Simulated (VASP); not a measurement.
# Settings for MgSe: relaxation of the atoms

MgSe, P1 (no. 1), 8 atoms in the cell. PBE, relaxation of the atoms; PAW potentials Se, Mg (PBE set). VASP 6.6.1.

Wanted: energy within 1 meV/atom; two shortest distances of each atom within 0.01 Å.

POSCAR:
```
MgSe
1.0
    5.4510000000      0.0000000000      0.0000000000
    0.0000000000      5.4510000000      0.0000000000
    0.0000000000      0.0000000000      5.4510000000
Se Mg
4 4
Direct
    0.5081980000      0.5052790000      0.5011360000
   -0.0127570000      0.0063430000      0.5026100000
   -0.0030190000      0.5022220000      0.0015700000
    0.5075440000     -0.0048020000      0.0038850000
   -0.0055540000     -0.0072340000     -0.0091910000
    0.5114170000      0.4953410000     -0.0067810000
    0.4938680000     -0.0084330000      0.4970400000
    0.0003030000      0.5112840000      0.5097320000
```

The series start from Force threshold EDIFFG (eV/Å): -0.02; Electronic threshold EDIFF (eV): 1e-6; Relaxation method: conjugate gradient, POTIM 0.5; Mixing and least electronic steps: default. Each series keeps the choices made before it, and each single choice may use up half of a tolerance.

## Force threshold EDIFFG (eV/Å)

| Force threshold EDIFFG (eV/Å) | Energy less reference (meV/atom) | Two shortest distances of each atom, largest deviation (Å) | SCF iterations |
|---|---|---|---|
| -0.1 | 1.2 | 0.022 | 26 |
| -0.05 | 0.3 | 0.014 | 51 |
| -0.03 | 0.0 | 0.004 | 62 |
| -0.02 | 0.0 | 0.004 | 62 |
| -0.01 | 0.0 | 0.000 | 80 |
| -0.005 | 0.0 | 0.000 | 80 |
| -0.002 (reference) | 0.0 | 0.000 | 80 |

Chosen: -0.03, the loosest value from which every tighter one stays within half of the tolerance.

The chosen run and the next tighter one took the same steps, so the threshold itself isn't tested here.

## Electronic threshold EDIFF (eV)

| Electronic threshold EDIFF (eV) | Energy less reference (meV/atom) | Two shortest distances of each atom, largest deviation (Å) | SCF iterations | Time (s) |
|---|---|---|---|---|
| 0.001 | 0.1 | 0.004 | 32 | 17 |
| 0.0001 | 0.0 | 0.001 | 37 | 17 |
| 1e-5 | 0.0 | 0.001 | 49 | 22 |
| 1e-6 | 0.0 | 0.000 | 62 | 25 |
| 1e-7 (reference) | 0.0 | 0.000 | 73 | 33 |

Chosen: 0.001.

## Relaxation method

| Relaxation method | Energy less reference (meV/atom) | Two shortest distances of each atom, largest deviation (Å) | SCF iterations |
|---|---|---|---|
| conjugate gradient, POTIM 0.5 | 0.0 | 0.000 | 32 |
| conjugate gradient, POTIM 0.2 | 0.0 | 0.002 | 40 |
| conjugate gradient, POTIM 1.0 | 0.0 | 0.002 | 30 |
| quasi-Newton, POTIM 0.5 | 0.0 | 0.004 | 26 |
| quasi-Newton, POTIM 0.3, 10 steps kept | 0.0 | 0.003 | 28 |
| quasi-Newton, POTIM 0.5, at least 5 electronic steps | 0.0 | 0.003 | 44 |
| damped dynamics, POTIM 0.2, SMASS 0.4 | 0.0 | 0.003 | 39 |
| damped dynamics, POTIM 0.4, SMASS 0.8 | 0.0 | 0.004 | 32 |
| velocity quench, POTIM 0.1 | 0.1 | 0.003 | 33 |

Chosen: quasi-Newton, POTIM 0.5; it ran faster than the first row here, though the host's load varied.

## Mixing and least electronic steps

| Mixing and least electronic steps | Energy less reference (meV/atom) | Two shortest distances of each atom, largest deviation (Å) | SCF iterations | Time (s) |
|---|---|---|---|---|
| default | 0.0 | 0.000 | 26 | 15 |
| MAXMIX 40 | 0.0 | 0.001 | 25 | 14 |
| NELMIN 4 | 0.0 | 0.002 | 33 | 15 |
| NELMIN 4, MAXMIX 40 | -0.1 | 0.001 | 37 | 17 |
| ALGO Fast | 0.0 | 0.004 | 31 | 16 |

Chosen: default; no other choice that stays within half of the tolerance saves 30 % of the time.

## All choices together

| Input | Energy less reference (meV/atom) | Two shortest distances of each atom, largest deviation (Å) | Time (s) |
|---|---|---|---|
| program defaults (naive) | 0.0 | 0.005 | 20 |
| chosen settings | 0.2 | 0.008 | 15 |
| reference settings throughout | 0.0 | 0.000 | 41 |

The tolerance is met.

## The input

INCAR:
```
ALGO = Normal
EDIFF = 0.001
EDIFFG = -0.03
ENCUT = 250
IBRION = 1
ISIF = 2
ISMEAR = 0
KPAR = 4
LASPH = T
LCHARG = F
LREAL = F
LWAVE = F
NELM = 100
NSW = 150
POTIM = 0.5
PREC = Normal
SIGMA = 0.05
```

KPOINTS:
```
k-points
0
Gamma
  3 3 3
```

Commands:
```
cat potpaw_PBE.64/Se/POTCAR potpaw_PBE.64/Mg/POTCAR > POTCAR
mpirun -np 4 vasp_std > vasp.out
```

The naive input happens to agree within the tolerance here, in 20 s.

Limits: the start was distorted on purpose (atoms moved at random), so the space group given is the start's and not the crystal's.

The chosen input took VASP 6.6.1 15 s on 4 cores (AMD EPYC 9R45 (Zen 5)), a shared host.

## An input that fails: ionic step far too long

VASP's message: internal error in: us.F  at line: 1398 internal ERROR SETYLM_AUG: -8 6 232 40 -9 5 5 If you are not a developer, you should not encounter this problem. Please submit a bug report.

Changes against the starting input:
```
- NELM = 100
- IBRION = 2
- NSW = 150
- POTIM = 0.5
+ NELM = 60
+ IBRION = 3
+ NSW = 30
+ POTIM = 5.0
+ SMASS = 0.4
```
